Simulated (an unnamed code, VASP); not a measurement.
Given: the input of a run of the unnamed code on HfO2.

Contents of input.yaml:

```yaml
crystal:
  lattice:
    - [0.0, 2.5403350533, 2.5403350533]
    - [2.5403350533, 0.0, 2.5403350533]
    - [2.5403350533, 2.5403350533, 0.0]
  atoms:
    - { symbol: Hf, position: [0.0, 0.0, 0.0] }
    - { symbol: O, position: [0.75, 0.75, 0.75] }
    - { symbol: O, position: [0.25, 0.25, 0.25] }
hamiltonian:
  xc: pbe
  pseudopotentials: { kind: paw }
kpoints:
  mp_grid: { grid: [9, 9, 9] }
scf:
  occupations: { method: fermi_dirac, width: 0.05 }
output:
  forces: true
  stress: true
  eigenvalues: true
```

Potentials or basis: unnamed-code PAW.

Run with:

```sh
$ dft run input.yaml --threads 1 --pin off --max-ram 3584MiB --backend cpu --events-out ev --progress --plain --runs-dir out
```

Set up the same calculation for VASP 6.6.1. Potentials there: VASP PAW PBE potentials, release 64 (Hf_pv, O).

As run (the cutoff follows the program's own potentials):

Contents of INCAR:

```
SYSTEM = HfO2
  ALGO = Normal
  EDIFF = 1E-7
  ENCUT = 520
  GGA = PE
  ISIF = 2
  ISMEAR = -1
  LASPH = .True.
  LCHARG = .False.
  LREAL = .False.
  LWAVE = .False.
  NBANDS = 18
  NELM = 100
  PREC = Accurate
  SIGMA = 0.05
```

File KPOINTS:

```
k-points
0
Gamma
  9 9 9
  0 0 0
```

File POSCAR:

```
HfO2
1.0
    0.0000000000      2.5403350533      2.5403350533
    2.5403350533      0.0000000000      2.5403350533
    2.5403350533      2.5403350533      0.0000000000
Hf O
1 2
Direct
    0.0000000000      0.0000000000      0.0000000000
    0.7500000000      0.7500000000      0.7500000000
    0.2500000000      0.2500000000      0.2500000000
```

Potentials or basis: VASP PAW PBE potentials, release 64 (Hf_pv, O).

Command:

```sh
$ cat potpaw_PBE.64/Hf_pv/POTCAR potpaw_PBE.64/O/POTCAR > POTCAR
$ mpirun -np 1 vasp_std > vasp.out
```

Both were run:

|  | VASP | unnamed code | unnamed code less VASP |
| --- | --- | --- | --- |
| gap on the k mesh at the Fermi level (eV) | 3.89 | 3.88 | -0.013 |
| least direct gap on the mesh (eV) | 4.01 | 4.00 | -0.013 |
| pressure (GPa) | -1.2 | 2.5 | +3.72 |

With one functional, cell and mesh, what is left measures potentials, basis and numerics. The two sets of potentials don't hold the same shells in valence.

Caveats: spin-orbit coupling is left out, which moves the levels of the heavy elements; an odd mesh through Γ misses points on the zone boundary, where band edges often lie (VASP); odd divisions of the mesh miss points on the zone boundary, where band edges often lie, so the gap on the mesh can be too wide (unnamed code); the pressure holds a Pulay correction of +0.9 GPa for the finite cutoff (unnamed code).

Cost of the runs:

- unnamed code: 1.3 s of wall time on 1 thread of an Intel Xeon at 2.3 GHz, started by `dft run input.yaml --threads 1 --pin off --max-ram 3584MiB --backend cpu --events-out ev --progress --plain --runs-dir out`.

Each run was timed once on a host shared with other jobs, which can slow it. A time includes anything else that the run computed. The unnamed code was a development build.
